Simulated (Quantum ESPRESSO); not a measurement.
CuCl2 under changes of volume

One of the cells (46.505 Å³/atom); the others are scaled copies at fixed shape and fractional positions:

```
Cu Cl
1.0
    -2.25486    2.25486    6.85990
     2.25486   -2.25486    6.85990
     2.25486    2.25486   -6.85990
Cu Cl
1 2
Direct
  0.00000 0.00000 0.00000
  0.00000 0.50000 0.50000
  0.50000 0.00000 0.50000
```

Measurements of this composition are mostly on another form, of space group No. 12.

- Program: Quantum ESPRESSO 7.5
- Functional: LDA
- Potentials or basis: GBRV 1.5 LDA
- Cutoff: 762 eV
- Density cutoff: 6095 eV
- k mesh: 8 × 8 × 8
- Occupations: fermi-dirac, width 0.05 eV
- Spin: no spin polarisation

| volume (Å³/atom) | energy over the lowest point (meV/atom) | pressure (GPa) |
| --- | --- | --- |
| 43.714 | 0.00 | -0.5 |
| 44.644 | 3.96 | -1.0 |
| 45.574 | 10.81 | -1.5 |
| 46.505 | 20.20 | -1.9 |
| 47.435 | 31.85 | -2.2 |
| 48.365 | 45.46 | -2.6 |
| 49.295 | ? | ? |

**Question.** What does the run at 49.295 Å³/atom give?

**Answer.** Energy over the lowest point 60.81 meV/atom; pressure -2.8 GPa.

Worked out: A Birch-Murnaghan fit of order 3 (a polynomial in V^(-2/3)) to the other rows has its minimum at 43.06 Å³/atom, just outside them, with B0 = V·E''(V) = 28 GPa and B' = 4.8 at fixed shape and positions, which overstates the stiffness. It gives 60.82 meV/atom at 49.295 Å³/atom, against the run's 60.81, and -dE/dV = -2.8 GPa, against -2.8.

Energies are extrapolated to zero smearing.

Caveats: an odd number of electrons without spin polarisation forces a metal; a magnetic or distorted state may lie lower; the run has no spin polarisation.

Time and hardware: 7 timed runs behind this (LDA single point; inputs of 3 atoms) took 3 to 4.1 min of wall time each (median 3.6 min), on 2 MPI ranks of AMD EPYC 7R43 (Zen 3). Launch command: `OMP_NUM_THREADS=1 mpirun -n 2 pw.x -nk 2 -in pw.in > pw.out`. The hosts were shared with other jobs, which can slow a run.
